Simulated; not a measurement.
LiAlGeO₄: gradients before and after relaxing the atoms

Start: a structure deposited in the COD.

Space group R-3:H (No. 148); a = 13.7680, c = 9.1920 Å, γ = 120.00°.

```csv
site,Wyckoff,site symmetry,x,y,z
Li,18f,1,0.2089,0.1909,0.2467
Al,18f,1,0.2122,0.1964,0.5832
Ge,18f,1,0.5470,0.8631,0.5838
O19,18f,1,0.2117,0.1203,0.4271
O25,18f,1,0.5468,0.7853,0.7392
O31,18f,1,0.0024,0.6702,0.5833
O37,18f,1,0.2069,0.1274,0.7501
```

One atom of each set is listed; the run and its k-mesh use a cell of 42 atoms with edges of 8.52, 8.52, 8.52 Å.

The numbers come from a DFT calculation (PBE, plane waves and PAW, scalar-relativistic, 420 eV cutoff, Γ-centred 3×3×3 k-points, Fermi–Dirac smearing 0.02 eV).

The largest force at the start is 2.1 eV/Å. Relaxing the ions at fixed cell moves them by 0.134 Å at most (atom 3, Li) and 0.086 Å rms.

```
site  moved (Å)                              first shell before                               first shell after  V_zz before (10²¹ V/m²)  η before
  Li      0.134                              4 O at 1.89–1.93 Å                              4 O at 1.88–1.99 Å                    0.096      0.32
  Al      0.032                              4 O at 1.76–1.79 Å                              4 O at 1.73–1.80 Å                    -0.84      0.57
  Ge      0.076                              4 O at 1.77–1.78 Å                              4 O at 1.75–1.81 Å                     4.70      0.58
 O19      0.120             2 Al at 1.77–1.78 Å, 1 Li at 1.93 Å             2 Al at 1.73–1.74 Å, 1 Li at 1.88 Å                     4.29      0.69
 O25      0.052             2 Ge at 1.77–1.78 Å, 1 Li at 1.90 Å             2 Ge at 1.79–1.81 Å, 1 Li at 1.99 Å                    11.78      0.67
 O31      0.092  1 Al at 1.76 Å, 1 Ge at 1.77 Å, 1 Li at 1.89 Å  1 Ge at 1.75 Å, 1 Al at 1.79 Å, 1 Li at 1.92 Å                    11.14      0.37
 O37      0.034  1 Ge at 1.78 Å, 1 Al at 1.79 Å, 1 Li at 1.90 Å  1 Ge at 1.75 Å, 1 Al at 1.80 Å, 1 Li at 1.95 Å                    10.74      0.50
```

Problem. How do the gradients change?

Solution. 

| site | V_zz after | η after | change of V_zz |
| --- | --- | --- | --- |
| Li | 0.12 | 0.63 | +0.02 |
| Al | -1.77 | 0.92 | -0.93 |
| Ge | 7.02 | 0.74 | +2.32 |
| O19 | 3.61 | 0.49 | -0.68 |
| O25 | 11.74 | 0.72 | -0.04 |
| O31 | 10.70 | 0.38 | -0.44 |
| O37 | 10.35 | 0.46 | -0.39 |

The largest change of V_zz is on Ge, from 4.70 to 7.02. In per cent, |V_zz| changes by +110 on Al, +49 on Ge, -16 to 0 on O (all sites that start above 0.5). Where |V_zz| stays above 0.1, η moves most on Al, from 0.57 to 0.92.

With these PAW files V_zz is typically within 2 to 3 % of all-electron values, but misses above 10 % occur on Li.

Cost: of two timed runs behind this (inputs of 42 atoms), the shorter took 44 s of wall time and the longer 2 min, on one thread of Intel Xeon Platinum 8488C (Sapphire Rapids). Launch command: `dft run input.yaml --threads 1 --pin off --max-ram 3072MiB --backend cpu --events-out ev --progress --plain --runs-dir out`. The hosts were shared, so the times are rough. The program was a development build.
